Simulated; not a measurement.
# How the functional moves the response of AlN (P6_3mc) (LDA, r²SCAN and PBEsol)

```yaml
crystal:
  lattice:
    - [3.08877, 0.00000, 0.00000]
    - [-1.54439, 2.67496, 0.00000]
    - [0.00000, 0.00000, 4.94325]
  atoms:
    - { symbol: Al, position: [0.33333, 0.66667, 0.99901] }
    - { symbol: Al, position: [0.66667, 0.33333, 0.49901] }
    - { symbol: N, position: [0.33333, 0.66667, 0.38099] }
    - { symbol: N, position: [0.66667, 0.33333, 0.88099] }
```

This cell (10.21 Å³ an atom) was relaxed by PAW under LDA, and each functional gets its own cell relaxed so. Quantity: harmonic phonons by finite displacements (no LO-TO term; negative means unstable), on a 1×1×1 q mesh.

Runs: (1) LDA, all-electron LAPW, scalar-relativistic; k mesh 8×8×4, fixed occupations, basis error target 1 meV/atom. (2) r²SCAN, all-electron LAPW, scalar-relativistic; k mesh 8×8×4, fixed occupations, basis error target 0.5 meV/atom. (3) PBEsol, all-electron LAPW, scalar-relativistic; k mesh 8×8×4, fixed occupations, basis error target 1 meV/atom.

Under LDA: highest mode = 730 cm⁻¹, lowest optical at Γ = 240 cm⁻¹.

**Question.** Which way does r²SCAN move the volume, and by how much?

**Answer.** a = 3.107, c = 4.979 Å, 10.40 Å³ an atom: 1.9 % larger.

**Question.** What does r²SCAN give for these quantities?

**Answer.** 

```
           quantity       LDA    r²SCAN  change
       highest mode  730 cm⁻¹  739 cm⁻¹    +1 %
lowest optical at Γ  240 cm⁻¹  250 cm⁻¹    +4 %
```

**Question.** Which way does PBEsol move the volume, and by how much?

**Answer.** a = 3.114, c = 4.983 Å, 10.46 Å³ an atom: 2.4 % larger.

**Question.** What does PBEsol give for these quantities?

**Answer.** 

```json
{"quantity": "highest mode", "LDA": "730 cm⁻¹", "PBEsol": "712 cm⁻¹", "change": "-2 %"}
{"quantity": "lowest optical at Γ", "LDA": "240 cm⁻¹", "PBEsol": "235 cm⁻¹", "change": "-2 %"}
```

Known limits: zone-boundary modes aren't tested.

Wall-clock times, where recorded: PBEsol phonon run, 53 s on one thread of AMD EPYC 9R45 (Zen 5); LDA phonon run, 3.6 min on one thread of Arm Neoverse V1; r2SCAN phonon run, 4.4 min on one thread of Arm Neoverse V1. Launch command: `dft run input.yaml --threads 1 --pin off --max-ram 3072MiB --backend cpu --events-out ev --progress --plain --runs-dir out`. This isn't a like-for-like benchmark. The hosts were shared with other jobs. The program was a development build.
